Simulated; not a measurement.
Method: DFT PBE, scalar-relativistic, plane waves, PAW.

Plane waves to 420 eV, a k mesh through Γ of 12×12×12 on the computed 4-atom cell and Gaussian smearing (0.05 eV); no spin polarisation.

```
Ge Te Se
1.0
     2.07363    1.19721    7.37185
    -2.07363    1.19721    7.37185
     0.00000   -2.39442    7.37185
Ge Te Se
2 1 1
Direct
  0.76537 0.76537 0.76537
  0.23463 0.23463 0.23463
  0.00000 0.00000 0.00000
  0.50000 0.50000 0.50000
```

(1) Is this geometry at equilibrium? Which atom feels the largest force?

(2) Give all forces and the stress.

Answers

(1) It isn't. Atom 1 (Ge) feels (0.00, 0.00, -1.20) eV/Å, 1.203 eV/Å in size, and symmetry-related atoms feel the same size.

(2)
```json
{"atom": "Ge1", "Fx": "0.000", "Fy": "0.000", "Fz": "-1.203"}
{"atom": "Ge2", "Fx": "0.000", "Fy": "0.000", "Fz": "1.203"}
{"atom": "Te3", "Fx": "0.000", "Fy": "0.000", "Fz": "0.000"}
{"atom": "Se4", "Fx": "0.000", "Fy": "0.000", "Fz": "0.000"}
```
Stress (GPa, compression positive):
```
-1.52  0.00  0.00
 0.00 -1.52  0.00
 0.00  0.00 -7.19
```

Cost: the PBE single point behind this (4 atoms in its input) needed 36 s (wall time) on one thread (processor not recorded). The program was a development build.
